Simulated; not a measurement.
NaNiO2: the effect of starting spin order

Crystal: NaNiO2.

```
CELL_PARAMETERS angstrom
2.66500 -1.43000 0.00000
2.66500 1.43000 0.00000
-1.95766 0.00000 5.23600
ATOMIC_POSITIONS crystal
Ni 0.00000 0.00000 0.00000
Na 0.50000 0.50000 0.50000
O 0.72200 0.72200 0.20500
O 0.27800 0.27800 0.79500
```

Alike in all runs:

| Item | Value |
| --- | --- |
| Program | unnamed code |
| Task | single point |
| Functional | PBE |
| Potentials or basis | built-in PAW |
| Cutoff | 420 eV (not typed: the program's choice for these potentials) |
| k mesh | 11 × 11 × 5 |
| Occupations | fermi-dirac, width 0.05 eV |

```csv
starting spin order,spin,starting moments,energy over the lowest run (meV/atom),pressure (GPa),largest force (eV/Å),final net moment (μB),final largest site moment (μB)
spin off,no spin polarisation,-,?,?,?,?,?
fm,"collinear spin, ferromagnetic start","[1.0, 0.0, 0.0, 0.0] μB",0.0,-0.3,0.93,1.00,0.74
random,"collinear spin, random start","[-0.09, 0.0, 0.0, 0.0] μB",0.0,-0.3,0.93,-1.00,0.74
```

Q: What does the run with starting spin order spin off give?

A: Energy over the lowest run 51.2 meV/atom; pressure -0.4 GPa; largest force 1.02 eV/Å; final net moment 0.00 μB; final largest site moment 0.00 μB.

Caveats: a cell with one magnetic atom can't hold antiferromagnetic order, which such compounds often take (some runs); an odd number of electrons without spin polarisation forces a metal (some runs); a magnetic or distorted state may lie lower (some runs).

Time and hardware: 3 timed runs behind this (PBE single point; inputs of 4 atoms) took 4.2 to 13 s of wall time each, on 2 threads of Arm Neoverse V2. Launch command: `dft run input.yaml --threads 2 --pin off --max-ram 5632MiB --backend cpu --events-out ev --progress --plain --runs-dir out`. The hosts were shared, so the times are rough. The program was a development build.
